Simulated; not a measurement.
# TlBi2 (P6/mmm): further runs

The runs below take TlBi2 through single point, with PBE.

Everything below comes from runs of the program. Logs are shortened: lines on timing, memory, paths and dates and some standing lists are left out, and cuts for length are marked.

## Step 1: The crystal as given

The structure is hexagonal, space group P6/mmm (No. 191). Conventional cell: a = 5.709 Å, b = 5.709 Å, c = 3.394 Å, α = 90.00°, β = 90.00°, γ = 120.00°. Around Bi (site symmetry -6m2) lie 5 Bi at 3.30 to 3.39 Å and 6 Tl at 3.71 Å. Tl (site symmetry 6/mmm) is surrounded by 2 Tl at 3.39 Å and 12 Bi at 3.71 Å.

The cell is a database's computed one.

## Step 2: Single point, PBE

input.yaml reads:

```yaml
crystal:
  lattice:
    - [5.7086645028, 0.0, 0.0]
    - [-2.8543322514, 4.9438484811, 0.0]
    - [0.0, 0.0, 3.39375558]
  atoms:
    - { symbol: Bi, position: [0.3333333333, 0.6666666667, 0.5] }
    - { symbol: Bi, position: [0.6666666667, 0.3333333333, 0.5] }
    - { symbol: Tl, position: [0.0, 0.0, 0.0] }
hamiltonian:
  xc: pbe
  pseudopotentials: { kind: paw }
kpoints:
  mp_grid: { grid: [6, 6, 8] }
scf:
  occupations: { method: gaussian, width: 0.021 }
output:
  forces: true
  stress: true
  eigenvalues: true
  write_density: true
  write_potential: true
  elf: true
  volumetric_format: npy
```

Potentials or basis: built-in PAW.

The run is started by

```console
$ dft run input.yaml --threads 2 --pin off --max-ram 5632MiB --backend cpu --events-out ev --progress --plain --runs-dir out
```

The program printed:

```text
Warning: RAYON_NUM_THREADS=2 ignored (pool sized by the plan → 2); use --threads N
Engine: dft, aarch64-unknown-linux-gnu
Pseudopotentials: kind: paw
Pseudopotential: Bi, paw, valence charge 15, recommended cutoff 420 eV (normal), Bi.paw
Pseudopotential: Tl, paw, valence charge 13, recommended cutoff 420 eV (normal), Tl.paw
Functional definition: PBE
  parameter kappa = 0.804
  parameter beta = 0.06672455060314922
  exchange = pbe_x(kappa = kappa, mu = beta*pi^2/3)
  correlation = pbe_c(beta = beta)
Crystal: 3 atoms, lattice volume = 95.781 Å³
Basis set: ecut = 420 eV, 1883 PW (Γ), exchange–correlation on 80×80×48 points (8 copies of the dense FFT grid, shifted against one another)
Bands: 26, of which v1, the nominal top of the filled ones, is band 22 counted from 1 (21 counted from 0)
Symmetry: 24 space group operations
Space group: P6/mmm (ITA 191), of the structure as read, at distance tolerance 4.6e-5 Å
k-points: 35 of 288
Non-local potential: Bi, projectors of the file, l = 0: 2, l = 1: 2, l = 2: 2, l = 3: 2
Non-local potential: Tl, projectors of the file, l = 0: 2, l = 1: 2, l = 2: 2, l = 3: 1
PAW form: soft (Blöchl's): semilocal exchange-correlation on the pseudo side does not see the compensation charge
PAW one-centre angular grid: Bi, 590 points (default); XC on 64 Gauss nodes
PAW one-centre angular grid: Tl, 590 points (default); XC on 64 Gauss nodes
Initial density: superposition of atomic densities (neutral atoms: chi_scale 0, normalization atom), corrected by the library's trained network
Initial wavefunctions: pseudopotential atomic-orbital guess
Functional: x = pbe(κ = 0.804, μ = 0.2195149727645171), c = pbe(β = 0.06672455060314922)
SCF iter   1: F=—  HF=-36237.287819 eV  |F-HF|=—  |Δ(HF+E_count)|=         —  Δρ=1.29e-3  dr2=2.06e-3  ethr=1.77e-3  ⟨swp⟩=6.9  Hψ=4350  notcnv=0
preconditioner: auto → Resta (q_TF=auto, 2.387 Å⁻¹)  ε∞=3.0  [insulator: Δε(μ)=0.026 eV  Ē_g=17.402 eV  σ=0.021 eV  W_gap=0.52  n_scr=26 (ndim 8)  ℏωp=24.9 eV  f_vac=0.000  D(μ)=4.06/eV (n_scr^D=32)  ε∞_Penn≈3.0]
SCF iter   2: F=—  HF=-36237.286185 eV  |F-HF|=—  |Δ(HF+E_count)|=   1.63e-3  Δρ=6.18e-4  dr2=3.64e-4  ethr=4.79e-6  ⟨swp⟩=2.1  Hψ=2040  notcnv=0  defer=8
preconditioner: auto → Kerker (q_TF=auto, 2.387 Å⁻¹)  [metal: Δε(μ)=0.011 eV  Ē_g=17.407 eV  σ=0.021 eV  W_gap=0.27  n_scr=26 (ndim 8)  ℏωp=24.9 eV  f_vac=0.000  D(μ)=4.33/eV (n_scr^D=32)]
SCF iter   3: F=—  HF=-36237.286269 eV  |F-HF|=—  |Δ(HF+E_count)|=   8.32e-5  Δρ=2.64e-4  dr2=7.65e-5  ethr=8.46e-7  ⟨swp⟩=2.5  Hψ=1432  notcnv=0  defer=8
SCF iter   4: F=—  HF=-36237.286274 eV  |F-HF|=—  |Δ(HF+E_count)|=   5.73e-6  Δρ=7.31e-5  dr2=1.24e-5  ethr=1.78e-7  ⟨swp⟩=2.0  Hψ=1150  notcnv=0  defer=8
SCF iter   5: F=—  HF=-36237.286274 eV  |F-HF|=—  |Δ(HF+E_count)|=   3.11e-7  Δρ=2.13e-5  dr2=1.02e-6  ethr=2.89e-8  ⟨swp⟩=2.0  Hψ=1052  notcnv=0  defer=8
SCF iter   6: F=-36237.286274 eV  HF=-36237.286274 eV  |F-HF|=1.90e-8  |Δ(HF+E_count)|=   2.26e-7  Δρ=8.48e-6  dr2=5.26e-8  ethr=2.33e-10  ⟨swp⟩=9.0  Hψ=7069  notcnv=0
SCF 1 converged in 6 iterations: F = -36237.286274 eV  dr2 = 5.26e-8
SCF converged after 6 iterations
Free energy (F): -36237.286274 eV
Harris-Foulkes:  -36237.286274 eV  (|F-HF|=1.90e-8)
Internal energy: -36237.285269 eV  (E = F + TS)
E sigma→0 (E₀):  -36237.285771 eV
Entropy (-TS):   -0.001005 eV (-0.335 meV/atom)
Fermi energy:    10.709921 eV
--- Per-component energies (eV) ---
  E_band       = -187.755138
  E_kinetic    = 937.041283
  E_local      = -3809.161780  (includes V_loc(G=0)·N_el)
  E_nonlocal   = 1436.463073
  E_hartree    = 1260.971060
  E_xc         = -533.527249
  E_vxc        = -430.789311  (∫ρ·V_xc dr)
  E_paw        = -31489.371192  (= ΣΔE_a)
  E_vpaw       = -843.256880  (= ΣTr[D̂ρ^β])
  E_aug_tail   = -0.000831  (compensation charges beyond the density's cutoff)
  E_ewald      = -4039.699632
  E_smearing   = -0.001005  (= −TS)
  E_closure    = -0.000000  (closes the sum)
  Σ components = -36237.286274   (vs F -36237.286274, Δ=0.00e0)
--- Forces (eV/Å), atoms counted from 1 ---
  atom   1  Bi     0.00000000     0.00000000     0.00000000
  atom   2  Bi    -0.00000000    -0.00000000     0.00000000
  atom   3  Tl     0.00000000    -0.00000000     0.00000000
  max |Σ_I F_I| component: 1.85e-17 eV/Å
--- Stress (GPa, compression-positive) ---
        0.659604       0.000000       0.000000
        0.000000       0.659604       0.000000
        0.000000       0.000000       1.023206
  P = ⅓ Tr σ = 0.7808 GPa (7.808 kbar)
--- Band table (eV; the first three rows and the last of 35) ---
  k-point 0: bands = ["-12.4521", "-12.3743", "-12.3743", "-12.3532", "-12.2994", "-12.2994", "-12.2916", "-12.2916", "-12.2494", "-12.2494", "-2.2362", "-1.1711", "-0.8998", "-0.8998", "-0.7519", "-0.7519", "0.7022", "4.5727", "7.4375", "7.4375", "8.7342", "8.7342", "12.8017", "15.9194", "17.0934", "17.0934"]
  k-point 1: bands = ["-12.4253", "-12.3734", "-12.3734", "-12.3242", "-12.3091", "-12.3091", "-12.2908", "-12.2908", "-12.2575", "-12.2575", "-2.0647", "-1.0869", "-0.8920", "-0.8920", "-0.7888", "-0.7888", "0.8604", "4.6891", "7.6000", "7.6000", "8.9811", "8.9811", "11.1675", "14.2414", "16.9169", "16.9169"]
  k-point 2: bands = ["-12.3712", "-12.3712", "-12.3606", "-12.3326", "-12.3326", "-12.2890", "-12.2890", "-12.2769", "-12.2769", "-12.2539", "-1.5844", "-0.8827", "-0.8755", "-0.8755", "-0.8733", "-0.8733", "1.3034", "4.9405", "8.0430", "8.0430", "9.0113", "9.6979", "9.6979", "11.6646", "14.3009", "15.8534"]
  k-point 34: bands = ["-12.4280", "-12.3736", "-12.3523", "-12.3523", "-12.3358", "-12.3358", "-12.2978", "-12.2222", "-12.1847", "-12.1847", "-1.0710", "-1.0710", "-0.8503", "-0.8503", "-0.6232", "0.6836", "0.6836", "5.8196", "6.9405", "6.9573", "6.9573", "11.1119", "11.1119", "11.8753", "13.7930", "13.7930"]
```

Run time: 3.1 s. Hardware: 2 threads of Arm Neoverse V2, shared host; peak memory 0.39 GiB.

Results:

```
Free energy            : -36237.2863 eV
Pressure               : 0.8 GPa
Band gap on the k mesh : none (metal or under the smearing width)
```

Levels at points of the mesh, in eV from the Fermi level:
```csv
k point,band 20,band 21,band 22,band 23,band 24,band 25
"(0.00, 0.00, 0.00)",-3.27,-1.98,-1.98,2.09,5.21,6.38
"(0.00, 0.00, -0.50)",-1.87,-1.83,-1.83,-0.40,1.33,1.33
"(0.00, -0.50, 0.00)",-0.64,-0.18,1.72,2.81,3.16,3.25
"(0.00, -0.50, -0.50)",-2.72,-2.57,-2.35,1.18,2.17,2.17
```

Caveat: spin-orbit coupling is left out, which moves the levels of the heavy elements.

## Step 3: Single point, PBE

Changes to input.yaml since step 2:

```diff
@@ -15,3 +15,3 @@
 scf:
-  occupations: { method: gaussian, width: 0.021 }
+  occupations: { method: gaussian, width: 0.022 }
 output:
```

Potentials or basis: built-in PAW.

The run is started by

```console
$ dft run input.yaml --threads 2 --pin off --max-ram 5632MiB --backend cpu --events-out ev --progress --plain --runs-dir out
```

The program printed:

```text
Warning: RAYON_NUM_THREADS=2 ignored (pool sized by the plan → 2); use --threads N
[... 9 set-up lines as earlier in the session ...]
Crystal: 3 atoms, lattice volume = 95.781 Å³
Basis set: ecut = 420 eV, 1883 PW (Γ), exchange–correlation on 80×80×48 points (8 copies of the dense FFT grid, shifted against one another)
Bands: 26, of which v1, the nominal top of the filled ones, is band 22 counted from 1 (21 counted from 0)
[... 2 set-up lines as earlier in the session ...]
k-points: 35 of 288
[... 8 set-up lines as earlier in the session ...]
SCF iter   1: F=—  HF=-36237.287862 eV  |F-HF|=—  |Δ(HF+E_count)|=         —  Δρ=1.29e-3  dr2=2.05e-3  ethr=1.77e-3  ⟨swp⟩=6.9  Hψ=4350  notcnv=0
preconditioner: auto → Resta (q_TF=auto, 2.387 Å⁻¹)  ε∞=3.0  [insulator: Δε(μ)=0.026 eV  Ē_g=17.402 eV  σ=0.022 eV  W_gap=0.51  n_scr=26 (ndim 8)  ℏωp=24.9 eV  f_vac=0.000  D(μ)=4.02/eV (n_scr^D=32)  ε∞_Penn≈3.0]
SCF iter   2: F=—  HF=-36237.286233 eV  |F-HF|=—  |Δ(HF+E_count)|=   1.63e-3  Δρ=6.16e-4  dr2=3.59e-4  ethr=4.78e-6  ⟨swp⟩=2.1  Hψ=2033  notcnv=0  defer=6
preconditioner: auto → Kerker (q_TF=auto, 2.387 Å⁻¹)  [metal: Δε(μ)=0.011 eV  Ē_g=17.407 eV  σ=0.022 eV  W_gap=0.26  n_scr=26 (ndim 8)  ℏωp=24.9 eV  f_vac=0.000  D(μ)=4.24/eV (n_scr^D=32)]
SCF iter   3: F=—  HF=-36237.286315 eV  |F-HF|=—  |Δ(HF+E_count)|=   8.26e-5  Δρ=2.66e-4  dr2=7.81e-5  ethr=8.36e-7  ⟨swp⟩=2.6  Hψ=1464  notcnv=0  defer=6
SCF iter   4: F=—  HF=-36237.286323 eV  |F-HF|=—  |Δ(HF+E_count)|=   7.58e-6  Δρ=7.26e-5  dr2=1.25e-5  ethr=1.82e-7  ⟨swp⟩=2.0  Hψ=1149  notcnv=0  defer=6
SCF iter   5: F=—  HF=-36237.286322 eV  |F-HF|=—  |Δ(HF+E_count)|=   3.77e-7  Δρ=2.12e-5  dr2=9.91e-7  ethr=2.90e-8  ⟨swp⟩=2.0  Hψ=1052  notcnv=0  defer=7
SCF iter   6: F=-36237.286322 eV  HF=-36237.286322 eV  |F-HF|=1.81e-8  |Δ(HF+E_count)|=   2.12e-7  Δρ=8.31e-6  dr2=5.03e-8  ethr=2.33e-10  ⟨swp⟩=9.0  Hψ=7101  notcnv=0
SCF 1 converged in 6 iterations: F = -36237.286322 eV  dr2 = 5.03e-8
SCF converged after 6 iterations
Free energy (F): -36237.286322 eV
Harris-Foulkes:  -36237.286322 eV  (|F-HF|=1.81e-8)
Internal energy: -36237.285248 eV  (E = F + TS)
E sigma→0 (E₀):  -36237.285785 eV
Entropy (-TS):   -0.001074 eV (-0.358 meV/atom)
Fermi energy:    10.709746 eV
--- Per-component energies (eV) ---
  E_band       = -187.755223
  E_kinetic    = 937.041288
  E_local      = -3809.161881  (includes V_loc(G=0)·N_el)
  E_nonlocal   = 1436.463150
  E_hartree    = 1260.971146
  E_xc         = -533.527099
  E_vxc        = -430.789140  (∫ρ·V_xc dr)
  E_paw        = -31489.371389  (= ΣΔE_a)
  E_vpaw       = -843.257146  (= ΣTr[D̂ρ^β])
  E_aug_tail   = -0.000831  (compensation charges beyond the density's cutoff)
  E_ewald      = -4039.699632
  E_smearing   = -0.001074  (= −TS)
  E_closure    = -0.000000  (closes the sum)
  Σ components = -36237.286322   (vs F -36237.286322, Δ=0.00e0)
--- Forces (eV/Å), atoms counted from 1 ---
  atom   1  Bi     0.00000000     0.00000000     0.00000000
  atom   2  Bi    -0.00000000    -0.00000000     0.00000000
  atom   3  Tl     0.00000000     0.00000000     0.00000000
  max |Σ_I F_I| component: 1.30e-16 eV/Å
--- Stress (GPa, compression-positive) ---
        0.663032       0.000000       0.000000
        0.000000       0.663032       0.000000
        0.000000       0.000000       1.015910
  P = ⅓ Tr σ = 0.7807 GPa (7.807 kbar)
--- Band table (eV; the first three rows and the last of 35) ---
  k-point 0: bands = ["-12.4522", "-12.3743", "-12.3743", "-12.3533", "-12.2994", "-12.2994", "-12.2916", "-12.2916", "-12.2494", "-12.2494", "-2.2362", "-1.1710", "-0.8997", "-0.8997", "-0.7519", "-0.7519", "0.7021", "4.5727", "7.4375", "7.4375", "8.7343", "8.7343", "12.8016", "15.9193", "17.0935", "17.0935"]
  k-point 1: bands = ["-12.4254", "-12.3734", "-12.3734", "-12.3243", "-12.3092", "-12.3092", "-12.2908", "-12.2908", "-12.2575", "-12.2575", "-2.0647", "-1.0869", "-0.8919", "-0.8919", "-0.7888", "-0.7888", "0.8604", "4.6891", "7.6000", "7.6000", "8.9811", "8.9811", "11.1675", "14.2413", "16.9169", "16.9169"]
  k-point 2: bands = ["-12.3712", "-12.3712", "-12.3606", "-12.3327", "-12.3327", "-12.2890", "-12.2890", "-12.2770", "-12.2770", "-12.2540", "-1.5844", "-0.8827", "-0.8755", "-0.8755", "-0.8733", "-0.8733", "1.3033", "4.9405", "8.0430", "8.0430", "9.0113", "9.6979", "9.6979", "11.6645", "14.3009", "15.8534"]
  k-point 34: bands = ["-12.4280", "-12.3737", "-12.3523", "-12.3523", "-12.3358", "-12.3358", "-12.2978", "-12.2222", "-12.1847", "-12.1847", "-1.0710", "-1.0710", "-0.8502", "-0.8502", "-0.6232", "0.6836", "0.6836", "5.8197", "6.9406", "6.9572", "6.9572", "11.1120", "11.1120", "11.8754", "13.7930", "13.7930"]
```

Wall time 3.1 s (2 threads of Arm Neoverse V2, shared host); peak memory 0.4 GiB.

Results:

| Property | Result |
| --- | --- |
| Free energy | -36237.2863 eV |
| Pressure | 0.8 GPa |
| Band gap on the k mesh | none (metal or under the smearing width) |

Caveat: spin-orbit coupling is left out, which moves the levels of the heavy elements.

## Step 4: Single point, PBE

Changes to input.yaml since step 3:

```diff
@@ -15,3 +15,3 @@
 scf:
-  occupations: { method: gaussian, width: 0.022 }
+  occupations: { method: gaussian, width: 0.023 }
 output:
@@ -20,5 +20 @@
   eigenvalues: true
-  write_density: true
-  write_potential: true
-  elf: true
-  volumetric_format: npy
```

Potentials or basis: built-in PAW.

The run is started by

```console
$ dft run input.yaml --threads 2 --pin off --max-ram 5632MiB --backend cpu --events-out ev --progress --plain --runs-dir out
```

The program printed:

```text
Warning: RAYON_NUM_THREADS=2 ignored (pool sized by the plan → 2); use --threads N
[... 9 set-up lines as earlier in the session ...]
Crystal: 3 atoms, lattice volume = 95.781 Å³
Basis set: ecut = 420 eV, 1883 PW (Γ), exchange–correlation on 80×80×48 points (8 copies of the dense FFT grid, shifted against one another)
Bands: 26, of which v1, the nominal top of the filled ones, is band 22 counted from 1 (21 counted from 0)
[... 2 set-up lines as earlier in the session ...]
k-points: 35 of 288
[... 6 set-up lines as earlier in the session ...]
[... 19 lines left out ...]
  E_band       = -187.752461
  E_kinetic    = 937.041711
  E_local      = -3809.158628  (includes V_loc(G=0)·N_el)
  E_nonlocal   = 1436.460834
  E_hartree    = 1260.969319
  E_xc         = -533.527032
  E_vxc        = -430.789089  (∫ρ·V_xc dr)
  E_paw        = -31489.370967  (= ΣΔE_a)
  E_vpaw       = -843.256959  (= ΣTr[D̂ρ^β])
  E_aug_tail   = -0.000831  (compensation charges beyond the density's cutoff)
  E_ewald      = -4039.699632
  E_smearing   = -0.001145  (= −TS)
  E_closure    = -0.000000  (closes the sum)
  Σ components = -36237.286371   (vs F -36237.286371, Δ=0.00e0)
--- Forces (eV/Å), atoms counted from 1 ---
  atom   1  Bi     0.00000000     0.00000000     0.00000000
  atom   2  Bi    -0.00000000    -0.00000000     0.00000000
  atom   3  Tl    -0.00000000     0.00000000     0.00000000
  max |Σ_I F_I| component: 1.85e-17 eV/Å
--- Stress (GPa, compression-positive) ---
        0.666530       0.000000       0.000000
       -0.000000       0.666530       0.000000
        0.000000       0.000000       1.008772
  P = ⅓ Tr σ = 0.7806 GPa (7.806 kbar)
--- Band table (eV; the first three rows and the last of 35) ---
  k-point 0: bands = ["-12.4521", "-12.3741", "-12.3741", "-12.3532", "-12.2993", "-12.2993", "-12.2914", "-12.2914", "-12.2493", "-12.2493", "-2.2362", "-1.1711", "-0.8997", "-0.8997", "-0.7520", "-0.7520", "0.7022", "4.5727", "7.4376", "7.4376", "8.7343", "8.7343", "12.8016", "15.9193", "17.0935", "17.0935"]
  k-point 1: bands = ["-12.4253", "-12.3732", "-12.3732", "-12.3242", "-12.3091", "-12.3091", "-12.2906", "-12.2906", "-12.2574", "-12.2574", "-2.0647", "-1.0870", "-0.8919", "-0.8919", "-0.7888", "-0.7888", "0.8604", "4.6891", "7.6001", "7.6001", "8.9811", "8.9811", "11.1675", "14.2412", "16.9170", "16.9170"]
  k-point 2: bands = ["-12.3710", "-12.3710", "-12.3605", "-12.3326", "-12.3326", "-12.2888", "-12.2888", "-12.2769", "-12.2769", "-12.2539", "-1.5843", "-0.8827", "-0.8755", "-0.8755", "-0.8733", "-0.8733", "1.3034", "4.9405", "8.0430", "8.0430", "9.0112", "9.6980", "9.6980", "11.6645", "14.3009", "15.8535"]
  k-point 34: bands = ["-12.4278", "-12.3736", "-12.3521", "-12.3521", "-12.3357", "-12.3357", "-12.2977", "-12.2220", "-12.1846", "-12.1846", "-1.0710", "-1.0710", "-0.8502", "-0.8502", "-0.6233", "0.6837", "0.6837", "5.8197", "6.9406", "6.9571", "6.9571", "11.1120", "11.1120", "11.8754", "13.7930", "13.7930"]
```

Run time: 2.3 s. Hardware: 2 threads of Arm Neoverse V2, shared host; peak memory 0.39 GiB.

What came out:

| Quantity | Value |
| --- | --- |
| Free energy | -36237.2864 eV |
| Pressure | 0.8 GPa |
| Band gap on the k mesh | none (metal or under the smearing width) |

Stress tensor (GPa, compression positive):
```
0.67 0.00 0.00
0.00 0.67 0.00
0.00 0.00 1.01
```

Levels at points of the mesh, in eV from the Fermi level:
| k point | band 20 | band 21 | band 22 | band 23 | band 24 | band 25 |
| --- | --- | --- | --- | --- | --- | --- |
| (0.00, 0.00, 0.00) | -3.27 | -1.98 | -1.98 | 2.09 | 5.21 | 6.38 |
| (0.00, 0.00, -0.50) | -1.87 | -1.83 | -1.83 | -0.40 | 1.33 | 1.33 |
| (0.00, -0.50, 0.00) | -0.64 | -0.18 | 1.72 | 2.81 | 3.16 | 3.25 |
| (0.00, -0.50, -0.50) | -2.72 | -2.57 | -2.35 | 1.18 | 2.17 | 2.17 |

Caveat: spin-orbit coupling is left out, which moves the levels of the heavy elements.

(Part 1 of 2 ends here.)
